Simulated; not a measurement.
Regular-solution view of (Ga,In) in the structure of AlGa₃N₄

The calculation used DFT PBEsol, scalar-relativistic, plane waves, PAW. Run with 420 eV cutoff, 8×8×8 k-mesh, Gaussian smearing of 0.01 eV, no spin polarisation.

Starting point, cell and atoms relaxed:

```
Al Ga N
1.0
    -4.46763    4.46763    0.00000
     0.00000    4.46763   -4.46763
    -4.46763    0.00000   -4.46763
Al Ga N
2 6 8
Cartesian
  -4.4676 4.4676 -4.4676
  0.0000 0.0000 0.0000
  -2.2338 2.2338 -4.4676
  -2.2338 2.2338 0.0000
  -2.2338 4.4676 -2.2338
  -2.2338 0.0000 -2.2338
  -4.4676 2.2338 -2.2338
  0.0000 2.2338 -2.2338
  -5.5621 3.3732 -3.3732
  -1.0944 3.3732 -3.3732
  -5.5621 5.5621 -5.5621
  -1.0944 1.0944 -1.0944
  -3.3732 3.3732 -5.5621
  -3.3732 3.3732 -1.0944
  -3.3732 5.5621 -3.3732
  -3.3732 1.0944 -3.3732
```

In takes some of the 6 Ga sites (atoms counted from 1 above); cell and atoms relax within the symmetry of each ordered start. Mixing energies are taken at zero smearing, per mixed site, over the two end members in this structure (P-43m (215); 11.15 and 14.06 Å³/atom), which needn't be the usual structure of either.

The lowest cell of each fraction:

```csv
x(In),sites with In,ΔH (meV/site)
0.167,6,72.8
0.500,6 7 8,107.6
0.667,3 4 5 8,111.1
0.833,3 4 5 6 8,63.0
```

Question: Read these as a regular solution, ΔH = Ω x(1 − x). What Ω does each fraction give, and does one Ω describe them?

Answer:
```csv
x(In),x(1 − x),Ω (meV),ideal entropy (k_B/site)
0.167,0.1389,524,0.451
0.500,0.2500,431,0.693
0.667,0.2222,500,0.637
0.833,0.1389,454,0.451
```

A least-squares fit gives Ω = 468 meV. The values spread by 94 meV, so the parabola is a rough summary: ordered cells differ in their arrangement as well as their fraction, and the curve can be lopsided.

Question: What does that say about mixing at finite temperature?

Answer: Ω > 0 means a miscibility gap at low temperature. With ideal entropy the free energy Ωx(1 − x) + k_BT[x ln x + (1 − x) ln(1 − x)] loses its double well at T_c = Ω/2k_B = 2720 K. At 1000 K the spinodal, x(1 − x) = k_BT/2Ω, lies at x = 0.10 and 0.90. The end members differ by 8.0 % in mean lattice spacing, so strain energy is a likely large part of Ω. The estimate takes small ordered cells for a random alloy and leaves out vibrations, short-range order, melting and other structures, so it gives a scale, not a phase diagram.

Question: The gaps are 2.29 eV at x = 0, 0.50 eV at x = 1 and 1.71 eV at 0.167, 0.99 eV at 0.500, 0.76 eV at 0.667, 0.61 eV at 0.833. What bowing parameter b in E_g = (1 − x)E_0 + xE_1 − b x(1 − x) follows?

Answer: b = 2.02 eV at x = 0.167, b = 1.61 eV at x = 0.500, b = 1.51 eV at x = 0.667, b = 1.37 eV at x = 0.833. One b doesn't fit: b itself varies with x where the atoms that mix differ much, the ordering differs from cell to cell, and the band edges can pass to another valley along the series. Gaps are Kohn–Sham gaps, read on the k-mesh where the zone wasn't searched.

Cost: 7 runs of about 61 core-minutes in all, on Oxide Virtual Turin-like Processor (Zen 5) (shared hosts).